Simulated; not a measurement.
Crystal: LaNiC2.

```
CELL_PARAMETERS angstrom
3.99680 0.00000 0.00000
0.00000 2.26940 3.05973
0.00000 -2.26940 3.05973
ATOMIC_POSITIONS crystal
La 0.00000 0.00054 0.00054
Ni 0.50000 0.61158 0.61158
C 0.50000 0.15180 0.45108
C 0.50000 0.45108 0.15180
```

The cell is a database's computed one.

Base run:

| Quantity | Value |
| --- | --- |
| Program | unnamed code |
| Functional | r2SCAN |
| Potentials or basis | built-in PAW |
| Cutoff | 500 eV |
| Density cutoff | 2000 eV |
| k mesh | 7 × 7 × 7 |
| Occupations | fermi-dirac, width 0.05 eV |
| Spin | collinear spin, ferromagnetic start |
| Starting moments | [0.0, 1.0, 0.0, 0.0] μB |
| Hubbard terms | La f U = 6 eV, Ni d U = 5.3 eV |

Its results: band gap on the k mesh none (metal or under the smearing width); pressure 3.1 GPa; net moment 0.00 μB per cell; largest force 0.562 eV/Å.

After a change of settings the same cell gave: band gap on the k mesh none (metal or under the smearing width); pressure 0.1 GPa; net moment 0.00 μB per cell; largest force 0.121 eV/Å. Which change was it?
A. functional from r2SCAN to LDA; cutoff from 500 eV to 420 eV; density cutoff from 2000 eV to 1680 eV; hubbard terms from La f U = 6 eV, Ni d U = 5.3 eV to La f U = 8 eV, Ni d U = 1 eV
B. hubbard terms from La f U = 6 eV, Ni d U = 5.3 eV to none; hubbard projectors from ortho-atomic (the default) to none
C. functional from r2SCAN to PBEsol; cutoff from 500 eV to 420 eV; density cutoff from 2000 eV to 1680 eV
D. functional from r2SCAN to BLYP; cutoff from 500 eV to 420 eV; density cutoff from 2000 eV to 1680 eV; hubbard terms from La f U = 6 eV, Ni d U = 5.3 eV to none; hubbard projectors from ortho-atomic (the default) to none

B.

Caveats: the magnetic or orbital state may not be the lowest; the PAW data sets come from PBE, with cores solved anew for the run's functional, which leaves a small shift of forces and pressure; the U is typed as a test and isn't derived for this compound (some runs).

Not every run made on this cell is shown here.

Wall times with 4 atoms in the input: LDA+U band structure, 26 s; BLYP band structure, 30 s; LDA band structure, 33 s; r2SCAN band structure, 33 s; PBEsol band structure, 40 s; PBEsol+U band structure (2 runs), 39 to 86 s each; r2SCAN+U band structure, 2.8 min. They ran on 2 threads of various AMD EPYC, Arm Neoverse and Intel Xeon processors. Launch command of the longest: `dft run input.yaml --threads 2 --pin off --max-ram 5120MiB --backend cpu --events-out ev --progress --plain --runs-dir out`. The times give a sense of scale, and aren't a controlled comparison. The hosts were shared, so the times are rough. The program was a development build.
